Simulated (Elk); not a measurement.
Runs of Elk 11.2.3 (patched build) on InP. It takes space group F-43m (No. 216, cubic). The conventional cell has a = 5.861 Å, b = 5.861 Å, c = 5.861 Å, α = 90.00°, β = 90.00°, γ = 90.00°. In (site symmetry -43m) is surrounded by 4 P at 2.54 Å. P (site symmetry -43m) has 4 In at 2.54 Å as nearest neighbours. 

```tsv
task	level	potentials or basis	k mesh	muffin-tin radii	gmaxvr	lmaxapw	nxlo	lorbcnd	rgkmax	gap on the mesh (eV)	V0 of scaled cells (Å³/atom)	B0 (GPa)
equation of state	PBE+D3(BJ)	APW+lo converged	6 × 6 × 6	In 2.43, P 2.06 bohr	20	10	2	yes	10	-	25.60	65
equation of state	PBE+D3	APW+lo converged	6 × 6 × 6	In 2.43, P 2.06 bohr	20	10	2	yes	10	-	(b)	62
band structure	PBE	APW+lo	8 × 8 × 8	P 2.06, In 2.43 bohr	14	9	-	-	8	0.71	-	-
single point	PBEsol	APW+lo converged	8 × 8 × 8	In 2.43, P 2.06 bohr	20	10	2	yes	10	0.61	-	-
band structure	LDA	APW+lo	8 × 8 × 8	In 2.43, P 2.06 bohr	14	9	-	-	8	(a)	-	-
```

Alike in all rows: no spin polarisation; cell as given; smearing fermi-dirac 0.05 eV.

Question: Estimate the missing entries.

Answer: (a) 0.48; (b) 25.92.

Caveats: spin-orbit coupling is left out, which moves the levels of the heavy elements (some runs).

A k mesh can miss the band edges, and the runs leave out spin-orbit coupling on In.

Not every run made on this cell is shown here.

Wall time of the runs with 2 atoms in the input: PBE band structure, 26 s on 2 threads; LDA band structure, 27 s on 4 threads; PBEsol single point, 73 s on 4 threads; PBE+D3(BJ) equation of state, 10 min on 4 threads. They ran on various Arm Neoverse and Intel Xeon processors. Each time covers all that its run computed. The hosts were shared with other jobs.
